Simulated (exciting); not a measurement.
## AlP under changes of volume

One of the cells (20.246 Å³/atom); the others are scaled copies at fixed shape and fractional positions:

```
P Al
1.0
     0.00000    2.72550    2.72550
     2.72550    0.00000    2.72550
     2.72550    2.72550    0.00000
P Al
1 1
Direct
  0.75000 0.75000 0.75000
  0.00000 0.00000 0.00000
```

* Program: exciting sodium
* Functional: PBE
* Potentials or basis: all-electron LAPW+lo, shipped species files, valence relativity iora*
* rgkmax: 7.5
* k mesh: 8 × 8 × 8
* Occupations: fermi-dirac, width 0.05 eV
* Spin: no spin polarisation

```csv
volume (Å³/atom),energy over the lowest point (meV/atom),gap on the mesh (eV)
19.031,?,?
19.436,28.51,1.49
19.841,14.02,1.54
20.246,4.78,1.58
20.651,0.32,1.61
21.056,0.00,1.65
21.461,3.70,1.69
```

What does the run at 19.031 Å³/atom give?

Energy over the lowest point 48.79 meV/atom; gap on the mesh 1.45 eV.

Worked out: A Birch-Murnaghan fit of order 3 (a polynomial in V^(-2/3)) to the other rows has its minimum at 20.87 Å³/atom with B0 = V·E''(V) = 83 GPa and B' = 4.1. It gives 48.76 meV/atom at 19.031 Å³/atom, against the run's 48.79. A straight line through the other rows of the gap, of slope 1.96 eV per unit of ln V, extrapolates to 1.45 eV, against the run's 1.45.

Energies are extrapolated to zero smearing.

A mesh can miss the band edges.

Run times: 7 timed runs behind this (PBE equation of state; inputs of 2 atoms) took 36 to 49 s of wall time each (median 47 s), on one thread of Arm Neoverse V2. Launch command: `OMP_NUM_THREADS=1 exciting_smp`. The hosts were shared with other jobs, which can slow a run.
